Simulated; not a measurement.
Does Li7NbO6 in R3 form from Li2O and Nb2O5?

Plane-wave DFT with scalar-relativistic PAW potentials, cutoff 500 eV, Γ-centred meshes chosen by cell and gap, Gaussian smearing with energies taken to zero width. Every cell was relaxed (cell and atoms) in a run of its own, within the symmetry of its start. Functional: r2SCAN.

The ternary relaxed to R3, 14 atoms in the computed cell, a = 5.515 Å, c = 14.577 Å; sites (symmetry × multiplicity) Li 1 × 9 + 1 × 9 + 3. × 3, Nb 3. × 3, O 1 × 9 + 1 × 9.

Total energies hold large constants for each element; a whole number of eV per atom of each element is taken off below, which cancels in a balanced reaction.

```csv
compound,lowest structure computed,structures tried,V (Å³/atom),gap on mesh (eV),"E (eV per formula unit, common shift removed)"
Li7NbO6,R3,1,9.14,4.27,-32.9575
Li2O,Fm-3m,1,7.97,5.77,-6.1969
Nb2O5,C2/c,3,12.07,3.11,-19.3975
```

Task: Balance the reaction and work out its energy at 0 K.

Result: The balance is 7/2 Li2O + 1/2 Nb2O5 → Li7NbO6. ΔE = -1.570 eV per formula unit, -112 meV/atom, and the volume changes by 1.6 %. The ternary lies below these binaries, so it can form from them; whether it is stable also hangs on other ternaries and on other oxidation states, which this balance leaves out. Against the elements it is bound by 2.32 eV/atom, 21 times the size of this reaction energy: most of the binding is already in the binaries, and stability is decided by the small rest. A lower form of a binary that wasn't tried would raise the value, and a lower form of the ternary would lower it.

Time and hardware: 5 timed runs behind this took 5.8 s to 4 min of wall time each (median 24 s), on 1 to 4 threads of Arm Neoverse V2 or Intel Xeon at 2.5 GHz (Skylake/Cascade Lake), where recorded. Launch command of the longest: `dft run input.yaml --threads 1 --pin off --max-ram 3072MiB --backend cpu --events-out ev --progress --plain --runs-dir out`. Some hosts were shared with other jobs. The program was a development build.
